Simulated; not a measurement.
The system is SnS2 (Berndtite-2T).

```
Sn S
1.0
     3.63900    0.00000    0.00000
    -1.81950    3.15147    0.00000
     0.00000    0.00000    5.86800
Sn S
1 2
Direct
  0.00000 0.00000 0.00000
  0.66667 0.33333 0.75000
  0.33333 0.66667 0.25000
```

Base run:

```yaml
Program: an electronic-structure code
Functional: PBE
Potentials_or_basis: built-in PAW
Cutoff: "420 eV (not typed: the program's choice for these potentials)"
k_mesh: 8 × 8 × 5
Occupations: fermi-dirac, width 0.05 eV
Spin: no spin polarisation
```

Its results: band gap on the k mesh 1.46 eV, indirect (least direct gap 1.95 eV); pressure 4.3 GPa; largest force 0.248 eV/Å.

Q: After a change of settings the same cell gave: band gap on the k mesh 1.44 eV, indirect (least direct gap 1.88 eV); pressure 8.7 GPa; largest force 0.519 eV/Å. Which change was it?
A. functional from PBE to BLYP
B. functional from PBE to r2SCAN0; cutoff from 420 eV (not typed: the program's choice for these potentials) to 500 eV (not typed: the program's choice for these potentials); k mesh from 8 × 8 × 5 to 4 × 4 × 3
C. functional from PBE to revPBE
D. functional from PBE to PBEsol

A: A.

BLYP binds less tightly than PBE, so the same cell stands under more pressure.

Caveats: spin-orbit coupling is left out, which moves the levels of the heavy elements; this functional lacks dispersion, which binds the layers, so the pressure and a relaxed spacing across them are unreliable; the PAW data sets come from PBE, with cores solved anew for the run's functional, which leaves a small shift of forces and pressure (some runs).

Time and hardware: 14 timed runs behind this (inputs of 3 atoms) needed 2.7 s to 7.6 min of wall time each (median 7.9 s), on 2 threads of Intel Xeon at 2.5 GHz (Skylake/Cascade Lake). Of these: PBE single point (5 runs), 2.7 to 4.7 s each; PBEsol band structure, 7.8 s; revPBE band structure, 13 s; r2SCAN0 band structure, 7.6 min. The times give a sense of scale, and aren't a controlled comparison. The hosts were shared, and the program was a development build.
